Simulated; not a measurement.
**MoS2 under changes of volume**

One of the cells (17.750 Å³/atom); the others are scaled copies at fixed shape and fractional positions:

```
Mo S
1.0
     1.58550    0.91539    6.11500
    -1.58550    0.91539    6.11500
     0.00000   -1.83078    6.11500
Mo S
1 2
Direct
  0.00000 0.00000 0.00000
  0.25000 0.25000 0.25000
  0.75000 0.75000 0.75000
```

Measurements of this composition are mostly on another form, of space group No. 194.

| Property | Result |
| --- | --- |
| Program | unnamed code |
| Functional | r2SCAN |
| Potentials or basis | all-electron LAPW, scalar-relativistic |
| Cutoff | 246 eV (chosen from the basis error) |
| Basis error allowed | 0.002 eV/atom |
| k mesh | 10 × 10 × 10 |
| Occupations | fermi-dirac, width 0.05 eV |
| Spin | no spin polarisation |

```tsv
volume (Å³/atom)	energy over the lowest point (meV/atom)	pressure (GPa)	largest force (eV/Å)
16.685	100.94	18.9	2.025
17.040	63.93	14.5	1.584
17.395	36.21	10.6	1.175
17.750	16.84	7.0	0.796
18.105	5.02	3.8	0.443
18.460	0.00	0.9	0.116
18.815	?	?	?
```

What does the run at 18.815 Å³/atom give?

Energy over the lowest point 1.12 meV/atom; pressure -1.8 GPa; largest force 0.189 eV/Å.

Worked out: A Birch-Murnaghan fit of order 3 (a polynomial in V^(-2/3)) to the other rows has its minimum at 18.57 Å³/atom, just outside them, with B0 = V·E''(V) = 140 GPa and B' = 4.3 at fixed shape and positions, which overstates the stiffness. It gives 1.12 meV/atom at 18.815 Å³/atom, against the run's 1.12, and -dE/dV = -1.8 GPa, against -1.8.

Energies are extrapolated to zero smearing.

Caveats: the cell's inner coordinates are idealised or old, which leaves forces on the atoms.

Timing: 7 timed runs behind this (r2SCAN single point; inputs of 3 atoms) took 8.3 to 9.1 s of wall time each (median 8.6 s), on 2 threads of AMD EPYC 9R45 (Zen 5). Launch command: `dft run input.yaml --threads 2 --pin off --max-ram 8192MiB --backend cpu --events-out ev --progress --plain --runs-dir out`. The hosts were shared, and the program was a development build.
